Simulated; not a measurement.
# Relaxing HfRu

Computed with DFT r2SCAN, scalar-relativistic, plane waves, PAW. Run with 500 eV cutoff, 14×14×14 k-mesh, Gaussian smearing of 0.10 eV, no spin polarisation.

What was changed in TiFe: Fe → Ru, Ti → Hf on all its sites, cell and atoms relaxed.

Spin–orbit coupling is left out, which can shift energies with elements as heavy as these.

Command:

```bash
dft run input.yaml --threads 1 --pin off --max-ram 2560MiB --backend cpu --events-out ev --progress --plain --runs-dir out
```

Input:

```yaml
crystal:
  lattice:
    - [3.2340535686, 0.0, 0.0]
    - [0.0, 3.2340535686, 0.0]
    - [0.0, 0.0, 3.2340535686]
  atoms:
    - { symbol: Hf, position: [0.5, 0.5, 0.5] }
    - { symbol: Ru, position: [0.0, 0.0, 0.0] }
basis:
  ecutwfc: 500
kpoints:
  mp_grid: { grid: [14, 14, 14] }
hamiltonian:
  xc: r2scan
scf:
  occupations: { method: gaussian, width: 0.1 }
output:
  forces: true
  stress: true
  eigenvalues: true
relax:
  adjacent_minimum: "off"
  f_tol: 0.01
  max_steps: 60
  cell: { stress_tol: 0.1 }
```

F is the free energy. Steps run on the plane waves of an earlier cell, but the last one, and at times one on the way, on a freshly chosen basis, so a repeated geometry can differ a little in energy.

Steps:

| step | F − F(1) (eV) | largest force component (eV/Å) | V (Å³/atom) | P (GPa) |
| --- | --- | --- | --- | --- |
| 1 | 0.0000 | 0.000 | 16.913 | -0.64 |
| 2 | 0.0009 | 0.000 | 16.736 | 1.58 |
| 3 | -0.0002 | 0.000 | 16.861 | -0.01 |
| 4 | -0.0002 | 0.000 | 16.861 | -0.01 |

Relaxed structure:

```yaml
crystal:
  lattice:
    - [3.23079, 0.00000, 0.00000]
    - [0.00000, 3.23079, 0.00000]
    - [0.00000, 0.00000, 3.23079]
  atoms:
    - { symbol: Hf, position: [0.50000, 0.50000, 0.50000] }
    - { symbol: Ru, position: [0.00000, 0.00000, 0.00000] }
```

Symmetry: Pm-3m, No. 221, cubic system. The conventional cell has a = 3.231 Å, b = 3.231 Å, c = 3.231 Å, α = 90.00°, β = 90.00°, γ = 90.00°. Hf (site symmetry m-3m) has 8 Ru at 2.80 Å as nearest neighbours. Ru (site symmetry m-3m) has 8 Hf at 2.80 Å as nearest neighbours.

The run converged. It took 30 s on 1 thread of Oxide Virtual Turin-like Processor (Zen 5) (shared host), peak memory 0.54 GiB.